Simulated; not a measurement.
# VRu (P1): convergence with scf convergence dr2 threshold

Aim: find how far scf convergence dr2 threshold must go before the results for VRu settle, at PBE. This setting moves, with any that are tied to it; all else stays.

All numbers are computed with an electronic-structure code; they aren't measurements. Logs are shortened: lines on timing, memory, paths and dates and some standing lists are left out, and cuts for length are marked.

### Step 1. The cell of the first run

The typed cell holds 2 atoms: a = 2.944 Å, b = 2.944 Å, c = 3.126 Å, α = 90.00°, β = 90.00°, γ = 90.00°.

The cell isn't the ideal one: atoms moved at random, drawn with an rms of 0.05 Å.

### Step 2. With scf convergence dr2 threshold 0.01

Input file input.yaml:

```yaml
crystal:
  lattice:
    - [2.944, 0.0, 0.0]
    - [0.0, 2.944, 0.0]
    - [0.0, 0.0, 3.126]
  atoms:
    - { symbol: Ru, position: [0.010961, -0.001816, -0.001745], spin: 1.0 }
    - { symbol: V, position: [0.493079, 0.465257, 0.506946], spin: 2.0 }
hamiltonian:
  xc: pbe
  pseudopotentials: { kind: paw }
magnetization:
  spin_polarized: true
kpoints:
  mp_grid: { grid: [7, 7, 6] }
scf:
  occupations: { method: gaussian, width: 0.1 }
  convergence: { dr2_threshold: 0.01 }
output:
  forces: true
  stress: true
  eigenvalues: true
```

Potentials or basis: built-in PAW.

On the command line:

```sh
dft run input.yaml --threads 2 --pin off --max-ram 5632MiB --backend cpu --events-out ev --progress --plain --runs-dir out
```

Standard output:

```text
Warning: scf.convergence.dr2_threshold = 1e-2 eV is looser than this run's default, which is 1e-7 eV or tighter. The error in the forces grows as the threshold's square root, so leave the key out unless less accurate forces are enough
Warning: output.stress: scf.convergence.dr2_threshold = 1e-2 eV is looser than the 2e-10 eV advised for a printed stress (1e-10 eV for each atom of the cell: 2). What an SCF threshold leaves in a stress goes as its square root, and in the free energy as the threshold itself, and one threshold admits the most on a small cell: of the crystals measured, under no hybrid functional and no lock of the moments, on runs that ended without the residual-converged pass, on stresses that held no estimate of that error, the worst erred by over 100 MPa in a component at 1e-7 eV an atom and by under 5 at 1e-10. Set scf.convergence.dr2_threshold to 2e-10 eV or tighter. The threshold is an SCF's pass mark: one that does not reach it within its budget of iterations ends unconverged, or closes short of it on a stop that the run arms, and scf.convergence.dr2_threshold's page says what that costs each kind of run
Warning: RAYON_NUM_THREADS=2 ignored (pool sized by the plan → 2); use --threads N
Engine: dft, x86_64-unknown-linux-gnu
Pseudopotentials: kind: paw
Pseudopotential: Ru, paw, valence charge 16, recommended cutoff 420 eV (normal), Ru.paw
Pseudopotential: V, paw, valence charge 13, recommended cutoff 420 eV (normal), V.paw
Functional definition: PBE
  parameter kappa = 0.804
  parameter beta = 0.06672455060314922
  exchange = pbe_x(kappa = kappa, mu = beta*pi^2/3)
  correlation = pbe_c(beta = beta)
Crystal: 2 atoms, lattice volume = 27.093 Å³
Basis set: ecut = 420 eV, 535 PW (Γ), exchange–correlation on 40×40×48 points (8 copies of the dense FFT grid, shifted against one another)
Bands: 20, of which v1, the nominal top of the filled ones, is band 15 counted from 1 (14 counted from 0)
Symmetry: 1 space group operations
Space group: P1 (ITA 1), of the structure as read, at distance tolerance 3.0e-5 Å
Magnetic group: BNS 1.1 (UNI 1), of the structure as read, at distance tolerance 3.0e-5 Å
k-points: 148 of 294 (time reversal used)
Non-local potential: Ru, projectors of the file, l = 0: 3, l = 1: 2, l = 2: 2, l = 3: 1
Non-local potential: V, projectors of the file, l = 0: 3, l = 1: 2, l = 2: 3, l = 3: 1
PAW form: soft (Blöchl's): semilocal exchange-correlation on the pseudo side does not see the compensation charge
PAW one-centre angular grid: Ru, 590 points (default); XC on 64 Gauss nodes
[... 59 lines left out ...]
Spin contamination: 0.0018 ħ² per cell (⟨S²⟩ above its minimum at these occupations)
Per-site moments (μB) at R_I (Å): [(0.003885296398022851, 1.0324165065442312), (0.09962982435365084, 1.0324165065442312)]
Free energy (F): -8791.530519 eV
Harris-Foulkes:  -8791.530543 eV  (|F-HF|=2.38e-5)
Internal energy: -8791.513407 eV  (E = F + TS)
E sigma→0 (E₀):  -8791.521963 eV
Entropy (-TS):   -0.017113 eV (-8.556 meV/atom)
Fermi energy:    20.597067 eV
--- Per-component energies (eV) ---
  E_band       = -209.753221
  E_kinetic    = 850.787419
  E_local      = -2180.745629  (includes V_loc(G=0)·N_el)
  E_nonlocal   = 296.370908
  E_hartree    = 823.637356
  E_xc         = -321.488978
  E_vxc        = -405.242668  (∫ρ·V_xc dr)
  E_paw        = -4572.739938  (= ΣΔE_a)
  E_vpaw       = -418.178785  (= ΣTr[D̂ρ^β])
  E_aug_tail   = 0.000096  (compensation charges beyond the density's cutoff)
  E_ewald      = -3687.334642
  E_smearing   = -0.017113  (= −TS)
  E_closure    = 0.000000  (closes the sum)
  Σ components = -8791.530519   (vs F -8791.530519, Δ=0.00e0)
--- Forces (eV/Å), atoms counted from 1 ---
  atom   1  Ru    -0.15180540    -0.24943798     0.02852766
  atom   2  V      0.15179200     0.24938865    -0.03016105
  max |Σ_I F_I| component: 1.63e-3 eV/Å
--- Stress (GPa, compression-positive) ---
        3.224396       0.278416      -0.106423
        0.278416       2.598066      -0.209540
       -0.106426      -0.209550      -0.912789
  P = ⅓ Tr σ = 1.6366 GPa (16.366 kbar)
--- Band table (eV; the first three rows and the last of 296) ---
  k-point 0 ↑: bands = ["-52.5156", "-44.2277", "-22.5253", "-22.4220", "-22.4040", "-17.9838", "-17.9456", "-17.9436", "12.7080", "14.9680", "15.1243", "18.3914", "18.4773", "18.9901", "20.9200", "21.5410", "22.7028", "22.8214", "22.9248", "28.6610"]
  k-point 1 ↑: bands = ["-52.5129", "-44.2269", "-22.5488", "-22.4153", "-22.3975", "-18.0205", "-17.9502", "-17.9490", "13.2395", "15.3230", "15.3684", "18.4067", "18.4927", "19.1555", "20.4223", "21.5862", "22.2129", "22.2381", "22.4724", "26.9092"]
  k-point 2 ↑: bands = ["-52.5076", "-44.2252", "-22.5957", "-22.4017", "-22.3845", "-18.0935", "-17.9600", "-17.9593", "14.5583", "16.0064", "16.1295", "18.4924", "18.5079", "19.4669", "19.5531", "21.0795", "21.1094", "21.6951", "21.8943", "24.0042"]
  k-point 147 ↓: bands = ["-52.4862", "-44.1015", "-22.6229", "-22.5086", "-22.4158", "-18.0222", "-17.9193", "-17.8704", "15.8608", "16.4622", "16.8503", "17.4379", "18.0897", "18.7428", "20.4036", "20.5936", "21.7964", "22.2714", "22.7242", "24.7101"]
```

It took 66 s on 2 threads of Intel Xeon at 2.50GHz (Skylake/Cascade Lake), shared host; peak memory 0.49 GiB.

Results:

| Property | Result |
| --- | --- |
| Free energy | -8791.5305 eV |
| Pressure | 1.6 GPa |
| Largest force | 0.294 eV/Å |
| Band gap on the k mesh | none (metal or under the smearing width) |
| Net moment | 0.12 μB per cell |
| Absolute moment | 0.13 μB per cell |
| Site moments | Ru +0.00; V +0.10 μB |

### Step 3. With scf convergence dr2 threshold 0.001

Changes to input.yaml since step 2:

```diff
@@ -17,3 +17,3 @@
   occupations: { method: gaussian, width: 0.1 }
-  convergence: { dr2_threshold: 0.01 }
+  convergence: { dr2_threshold: 0.001 }
 output:
```

Potentials or basis: built-in PAW.

On the command line:

```sh
dft run input.yaml --threads 2 --pin off --max-ram 5632MiB --backend cpu --events-out ev --progress --plain --runs-dir out
```

Wall time 73 s (2 threads of Intel Xeon at 2.50GHz (Skylake/Cascade Lake), shared host); peak memory 0.48 GiB.

Results:

| Property | Result |
| --- | --- |
| Free energy | -8791.5306 eV |
| Pressure | 1.6 GPa |
| Largest force | 0.290 eV/Å |
| Band gap on the k mesh | none (metal or under the smearing width) |
| Net moment | 0.07 μB per cell |
| Absolute moment | 0.08 μB per cell |
| Site moments | Ru +0.00; V +0.06 μB |

### Step 4. With scf convergence dr2 threshold 0.0001

Changes to input.yaml since step 3:

```diff
@@ -17,3 +17,3 @@
   occupations: { method: gaussian, width: 0.1 }
-  convergence: { dr2_threshold: 0.001 }
+  convergence: { dr2_threshold: 0.0001 }
 output:
```

On the command line:

```sh
dft run input.yaml --threads 2 --pin off --max-ram 5632MiB --backend cpu --events-out ev --progress --plain --runs-dir out
```

It took 69 s on 2 threads of Intel Xeon at 2.50GHz (Skylake/Cascade Lake), shared host; peak memory 0.48 GiB.

What came out:

```yaml
Free_energy: -8791.5306 eV
Pressure: 1.6 GPa
Largest_force: 0.289 eV/Å
Band_gap_on_the_k_mesh: none (metal or under the smearing width)
Net_moment: 0.06 μB per cell
Absolute_moment: 0.07 μB per cell
Site_moments: Ru +0.00; V +0.05 μB
```

### Step 5. With scf convergence dr2 threshold 1e-05

Changes to input.yaml since step 4:

```diff
@@ -17,3 +17,3 @@
   occupations: { method: gaussian, width: 0.1 }
-  convergence: { dr2_threshold: 0.0001 }
+  convergence: { dr2_threshold: 1.0e-05 }
 output:
```

On the command line:

```sh
dft run input.yaml --threads 2 --pin off --max-ram 5632MiB --backend cpu --events-out ev --progress --plain --runs-dir out
```

Wall time 84 s (2 threads of Intel Xeon at 2.50GHz (Skylake/Cascade Lake), shared host); peak memory 0.48 GiB.

What came out:

```
Free energy            : -8791.5306 eV
Pressure               : 1.6 GPa
Largest force          : 0.289 eV/Å
Band gap on the k mesh : none (metal or under the smearing width)
Net moment             : 0.06 μB per cell
Absolute moment        : 0.07 μB per cell
Site moments           : Ru +0.00; V +0.05 μB
```

### Step 6. With scf convergence dr2 threshold 1e-06

Changes to input.yaml since step 5:

```diff
@@ -17,3 +17,3 @@
   occupations: { method: gaussian, width: 0.1 }
-  convergence: { dr2_threshold: 1.0e-05 }
+  convergence: { dr2_threshold: 1.0e-06 }
 output:
```

Potentials or basis: built-in PAW.

On the command line:

```sh
dft run input.yaml --threads 2 --pin off --max-ram 5632MiB --backend cpu --events-out ev --progress --plain --runs-dir out
```

Wall time 90 s (2 threads of Intel Xeon at 2.50GHz (Skylake/Cascade Lake), shared host); peak memory 0.48 GiB.

The run converged. Its results:

| Item | Value |
| --- | --- |
| Free energy | -8791.5306 eV |
| Pressure | 1.6 GPa |
| Largest force | 0.289 eV/Å |
| Band gap on the k mesh | none (metal or under the smearing width) |
| Net moment | 0.06 μB per cell |
| Absolute moment | 0.07 μB per cell |
| Site moments | Ru +0.00; V +0.05 μB |

### Step 7. With scf convergence dr2 threshold 1e-07

Changes to input.yaml since step 6:

```diff
@@ -17,3 +17,3 @@
   occupations: { method: gaussian, width: 0.1 }
-  convergence: { dr2_threshold: 1.0e-06 }
+  convergence: { dr2_threshold: 1.0e-07 }
 output:
```

On the command line:

```sh
dft run input.yaml --threads 2 --pin off --max-ram 5632MiB --backend cpu --events-out ev --progress --plain --runs-dir out
```

Wall time 86 s (2 threads of Intel Xeon at 2.50GHz (Skylake/Cascade Lake), shared host); peak memory 0.48 GiB.

The run converged. Its results:

- Free energy: -8791.5306 eV
- Pressure: 1.6 GPa
- Largest force: 0.289 eV/Å
- Band gap on the k mesh: none (metal or under the smearing width)
- Net moment: 0.06 μB per cell
- Absolute moment: 0.07 μB per cell
- Site moments: Ru +0.00; V +0.05 μB

### Step 8. With scf convergence dr2 threshold 1e-09

Changes to input.yaml since step 7:

```diff
@@ -17,3 +17,3 @@
   occupations: { method: gaussian, width: 0.1 }
-  convergence: { dr2_threshold: 1.0e-07 }
+  convergence: { dr2_threshold: 1.0e-09 }
 output:
```

On the command line:

```sh
dft run input.yaml --threads 2 --pin off --max-ram 5632MiB --backend cpu --events-out ev --progress --plain --runs-dir out
```

It took 80 s on 2 threads of Intel Xeon at 2.50GHz (Skylake/Cascade Lake), shared host; peak memory 0.48 GiB.

The run converged. Its results:

* Free energy: -8791.5306 eV
* Pressure: 1.6 GPa
* Largest force: 0.289 eV/Å
* Band gap on the k mesh: none (metal or under the smearing width)
* Net moment: 0.06 μB per cell
* Absolute moment: 0.07 μB per cell
* Site moments: Ru +0.00; V +0.05 μB

### Step 9. With scf convergence dr2 threshold 1e-11

Changes to input.yaml since step 8:

```diff
@@ -17,3 +17,3 @@
   occupations: { method: gaussian, width: 0.1 }
-  convergence: { dr2_threshold: 1.0e-09 }
+  convergence: { dr2_threshold: 1.0e-11 }
 output:
```

Potentials or basis: built-in PAW.

On the command line:

```sh
dft run input.yaml --threads 2 --pin off --max-ram 5632MiB --backend cpu --events-out ev --progress --plain --runs-dir out
```

Wall time 80 s (2 threads of Intel Xeon at 2.50GHz (Skylake/Cascade Lake), shared host); peak memory 0.48 GiB.

It converged, with:

```
Free energy            : -8791.5306 eV
Pressure               : 1.6 GPa
Largest force          : 0.289 eV/Å
Band gap on the k mesh : none (metal or under the smearing width)
Net moment             : 0.06 μB per cell
Absolute moment        : 0.07 μB per cell
Site moments           : Ru +0.00; V +0.05 μB
```

### Step 10. The series at a glance

```
scf convergence dr2 threshold  energy less the tightest run, at zero smearing (meV/atom)  largest force (eV/Å)  absolute moment (μB)  SCF cycles  CPU time (s)  peak memory (GiB)
                         0.01                                                      -0.06                 0.294                  0.13          31           120               0.49
                        0.001                                                      -0.01                 0.290                  0.08          35           130               0.48
                       0.0001                                                       0.00                 0.289                  0.07          38           120               0.48
                        1e-05                                                       0.00                 0.289                  0.07          44           140               0.48
                        1e-06                                                       0.00                 0.289                  0.07          49           160               0.48
                        1e-07                                                       0.00                 0.289                  0.07          51           160               0.48
                        1e-09                                                       0.00                 0.289                  0.07          51           150               0.48
                        1e-11                                                       0.00                 0.289                  0.07          55           150               0.48
```

Against the tightest run, the energy stays within 1 meV/atom from 0.01 on; the largest force stays within 0.005 eV/Å from 0.01 on; the absolute moment stays within 0.02 μB from 0.001 on. The tightest run that finished is the yardstick and may itself not be fully converged.

Caveats: the starting moments weren't kept.
